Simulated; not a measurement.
## SbAs: a prediction, then the measurements

Computed with DFT PBE+D3(BJ), scalar-relativistic, plane waves, PAW.

Plane waves to 420 eV, a k mesh through Γ of 12×12×12 on the computed 2-atom cell and Gaussian smearing (0.10 eV); no spin polarisation.

Relaxed structure, symmetry kept:

```cif
data_structure
_symmetry_space_group_name_H-M 'R3m:H'
_symmetry_Int_Tables_number 160
_cell_length_a 4.0591
_cell_length_b 4.0591
_cell_length_c 10.5133
_cell_angle_alpha 90.000
_cell_angle_beta 90.000
_cell_angle_gamma 120.000
_cell_volume 150.02
loop_
_atom_site_label
_atom_site_type_symbol
_atom_site_symmetry_multiplicity
_atom_site_Wyckoff_symbol
_atom_site_fract_x
_atom_site_fract_y
_atom_site_fract_z
_atom_site_occupancy
Sb1 Sb 3 a 0.66667 0.33333 0.09931 1
As1 As 3 a 0.00000 0.00000 0.23403 1
```

```
Space group                                       : R3m (No. 160)
Volume per atom                                   : 168.7 bohr³
Kohn–Sham band gap                                : none (metal)
Density of states at the Fermi level              : 0.10 states/eV per cell (so small that it hangs on the mesh: a semimetal, or crossings between mesh points)
Löwdin character within 0.5 eV of the Fermi level : Sb 5p 47 %, As 4p 33 %, As 4s 9 %
Bulk modulus                                      : 49 GPa
Its pressure derivative                           : 6.2
Bader charges (e)                                 : Sb (1 in the cell) 0.42, As (1 in the cell) -0.42
```

Spin-orbit coupling is left out, which matters for the bands of heavy elements.

**The experiment to reproduce.**

“Antimony arsenide: Chemical ordering in the compound SbAs”, 2012, arxiv:1210.1986 reports, for a bulk crystal of SbAs at 300 K: lattice constant a 4.0655 ± 0.0007 Å; lattice constant c 10.889 ± 0.003 Å.

Measured lattice constant a of SbAs: 4.0655 Å (300 K; the paper above). This calculation gives 4.059 Å (-0.2 %). Against the measured lattice constant c of SbAs, 10.889 Å (300 K; the paper above), the calculated 10.513 Å is off by -3.5 %. The calculation is for 0 K without zero-point motion.

Wall time of the runs with 2 atoms in the input, where recorded: PBE+D3(BJ) cell relaxation, 33 s on 2 threads of Intel Xeon 6975P-C (Granite Rapids); PBE+D3(BJ) single point, 76 s on one thread of Arm Neoverse V2; PBE+D3(BJ) fixed-volume relaxation (7 runs), 61 to 95 s each on one thread of Arm Neoverse V2. Launch command of the longest: `dft run input.yaml --threads 1 --pin off --max-ram 2560MiB --backend cpu --events-out ev --progress --plain --runs-dir out`. The times give a sense of scale, and aren't a controlled comparison. The hosts were shared, and the program was a development build.
